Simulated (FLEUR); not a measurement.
TbO2 under changes of volume

One of the cells (11.853 Å³/atom); the others are scaled copies at fixed shape and fractional positions:

```xyz
3
Lattice="0.0000 2.6100 2.6100 2.6100 0.0000 2.6100 2.6100 2.6100 0.0000" Properties=species:S:1:pos:R:3 pbc="T T T"
Tb    0.0000    0.0000    0.0000
O     3.9150    3.9150    3.9150
O     1.3050    1.3050    1.3050
```

| Property | Result |
| --- | --- |
| Program | FLEUR MaX-R8.1 (later development tree) |
| Functional | LDA |
| Potentials or basis | all-electron |
| Basis | FLAPW |
| Kmax | 4.77 1/bohr |
| k mesh | 9 × 9 × 9 |
| Occupations | fermi-dirac, width 0.05 eV |
| Spin | collinear spin, ferromagnetic start |
| Starting moments | [6.001, 0.0, 0.0] μB |

| volume (Å³/atom) | energy over the lowest point (meV/atom) | gap on the mesh (eV) |
| --- | --- | --- |
| 11.142 | 22.34 | 0.30 |
| 11.379 | 7.83 | 0.29 |
| 11.853 | 0.00 | 0.27 |
| 12.327 | 16.11 | 0.25 |
| 12.564 | ? | ? |

**Question.** What does the run at 12.564 Å³/atom give?

**Answer.** Energy over the lowest point 31.38 meV/atom; gap on the mesh 0.24 eV.

Worked out: A Birch-Murnaghan fit of order 2 (a polynomial in V^(-2/3)) to the other rows has its minimum at 11.76 Å³/atom with B0 = V·E''(V) = 208 GPa. It gives 31.74 meV/atom at 12.564 Å³/atom, against the run's 31.38. A straight line through the other rows of the gap, of slope -0.495 eV per unit of ln V, extrapolates to 0.24 eV, against the run's 0.24.

Energies are extrapolated to zero smearing.

Caveats: the magnetic or orbital state may not be the lowest; spin-orbit coupling is left out, which moves the levels of the heavy elements; an odd mesh through Γ misses points on the zone boundary, where band edges often lie; without U or exact exchange the f levels are misplaced, which can shift volumes.

Run times: 5 timed runs behind this (LDA equation of state; inputs of 3 atoms) took 2.6 to 3.2 min of wall time each (median 2.9 min), on one thread of Arm Neoverse V1. Launch command: `inpgen -f crystal.txt -profile fastHighL; fleur_MPI`. The hosts were shared, so the times are rough.
